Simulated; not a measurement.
A run of the program:

input.yaml

```yaml
crystal:
  lattice:
    - [3.69, 0.0, 0.0]
    - [0.0, 3.69, 0.0]
    - [0.0, 0.0, 3.69]
  atoms:
    - { symbol: Pd, position: [0.0, 0.0, 0.0] }
    - { symbol: Cu, position: [0.5, 0.5, 0.0] }
    - { symbol: Cu, position: [0.5, 0.0, 0.5] }
    - { symbol: Cu, position: [0.0, 0.5, 0.5] }
kpoints:
  mp_grid: { grid: [7, 7, 7] }
scf:
  occupations: { method: fermi_dirac, width: 0.05 }
hamiltonian:
  xc: pbesol
  pseudopotentials: { kind: all_electron, lapw: { basis_error: 0.002 } }
output:
  forces: true
  stress: true
relax:
  f_tol: 0.005
  max_steps: 60
  cell: { p_target: 30 }
```

Potentials or basis: all-electron LAPW, scalar-relativistic.

Command:

```bash
$ dft run input.yaml --threads 2 --pin off --max-ram 8192MiB --backend cpu --events-out ev --progress --plain --runs-dir out
```

Hardware: 2 threads of Arm Neoverse V2 (shared host).

Task: Estimate the wall time of this run.

Result: Run time: 33 s on 2 threads of Arm Neoverse V2 (shared host), peak memory 0.42 GiB. Counts: scf iterations 31, plane waves 587, k points 20, bands 51, ion steps 5.
